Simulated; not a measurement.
# BP (P6_3mc): G0W0 against its settings

BP (P6_3mc) from a database of computed structures, relaxed with r2SCAN; one-shot G0W0 without spin-orbit coupling. No spin polarisation and no zero-point or thermal motion.

```cif
data_structure
_symmetry_space_group_name_H-M 'P6_3mc'
_symmetry_Int_Tables_number 186
_cell_length_a 3.1908
_cell_length_b 3.1908
_cell_length_c 5.2954
_cell_angle_alpha 90.000
_cell_angle_beta 90.000
_cell_angle_gamma 120.000
_cell_volume 46.69
loop_
_atom_site_label
_atom_site_type_symbol
_atom_site_symmetry_multiplicity
_atom_site_Wyckoff_symbol
_atom_site_fract_x
_atom_site_fract_y
_atom_site_fract_z
_atom_site_occupancy
B1 B 2 b 0.66667 0.33333 0.50043 1
P1 P 2 b 0.66667 0.33333 0.87457 1
```

Gaps are read over the mesh points alone. G0W0 here is at a finite number of bands, screening cutoff and k mesh, not at the basis limit.
```json
{"start": "r2SCAN", "potentials": "PAW", "frequency model": "contour deformation", "mesh": "6×6×4", "empty bands": "75", "screening cutoff (eV)": "80", "Kohn-Sham gap (eV)": "1.19", "G0W0 gap (eV)": "1.54", "rough cost": "50 core-seconds"}
{"start": "r2SCAN", "potentials": "PAW", "frequency model": "contour deformation", "mesh": "6×6×4", "empty bands": "175", "screening cutoff (eV)": "140", "Kohn-Sham gap (eV)": "1.19", "G0W0 gap (eV)": "1.73", "rough cost": "4 core-minutes"}
{"start": "r2SCAN", "potentials": "PAW", "frequency model": "contour deformation", "mesh": "6×6×4", "empty bands": "322", "screening cutoff (eV)": "210", "Kohn-Sham gap (eV)": "1.19", "G0W0 gap (eV)": "1.81", "rough cost": "13 core-minutes"}
{"start": "HSE06", "potentials": "PAW", "frequency model": "contour deformation", "mesh": "6×6×4", "empty bands": "175", "screening cutoff (eV)": "140", "Kohn-Sham gap (eV)": "1.70", "G0W0 gap (eV)": "1.90", "rough cost": "4 core-minutes"}
{"start": "LDA", "potentials": "PAW", "frequency model": "contour deformation", "mesh": "6×6×4", "empty bands": "175", "screening cutoff (eV)": "140", "Kohn-Sham gap (eV)": "0.92", "G0W0 gap (eV)": "1.58", "rough cost": "3 core-minutes"}
{"start": "PBE", "potentials": "PAW", "frequency model": "contour deformation", "mesh": "6×6×4", "empty bands": "175", "screening cutoff (eV)": "140", "Kohn-Sham gap (eV)": "1.04", "G0W0 gap (eV)": "1.62", "rough cost": "2.9 core-minutes"}
{"start": "r2SCAN", "potentials": "PAW", "frequency model": "Godby-Needs pole", "mesh": "6×6×4", "empty bands": "175", "screening cutoff (eV)": "140", "Kohn-Sham gap (eV)": "1.19", "G0W0 gap (eV)": "1.69", "rough cost": "4 core-minutes"}
{"start": "r2SCAN", "potentials": "PAW", "frequency model": "contour deformation", "mesh": "9×9×4", "empty bands": "75", "screening cutoff (eV)": "80", "Kohn-Sham gap (eV)": "1.19", "G0W0 gap (eV)": "1.55", "rough cost": "3 core-minutes"}
{"start": "r2SCAN", "potentials": "norm-conserving", "frequency model": "contour deformation", "mesh": "6×6×4", "empty bands": "175", "screening cutoff (eV)": "140", "Kohn-Sham gap (eV)": "1.18", "G0W0 gap (eV)": "1.71", "rough cost": "6 core-minutes"}
```

The quasiparticle gap on this mesh is 1.81 eV (Γ to K), against 1.19 eV from r2SCAN: +0.62 eV. Renormalisation factors Z lie between 0.75 and 0.82.

Raising bands and cutoff together moves the gap by +0.19 eV (80 to 140 eV), then +0.08 eV (140 to 210 eV); the last step is still large, so the basis limit isn't reached. Starting from HSE06 (1.70 eV against r2SCAN's 1.19 eV) gives 1.90 eV, +0.17 eV from G0W0@r2SCAN at the same screening cutoff. Starting from LDA (0.92 eV against r2SCAN's 1.19 eV) gives 1.58 eV, -0.15 eV from G0W0@r2SCAN at the same screening cutoff. Starting from PBE (1.04 eV against r2SCAN's 1.19 eV) gives 1.62 eV, -0.11 eV from G0W0@r2SCAN at the same screening cutoff. The Godby-Needs plasmon pole differs from contour deformation by -0.04 eV. A 9×9×4 mesh in place of 6×6×4 changes the opening over r2SCAN by +0.01 eV (the gap on the mesh by +0.01 eV). Norm-conserving potentials (wave cutoff 1160 eV against 500 eV) shift the quasiparticle gap by -0.02 eV and the r2SCAN gap by -0.01 eV. r2SCAN runs take a wave cutoff of 500 eV.

Hardware for the timed runs behind this: 2 threads of Arm Neoverse V2. The hosts were shared with other jobs. The program was a development build.
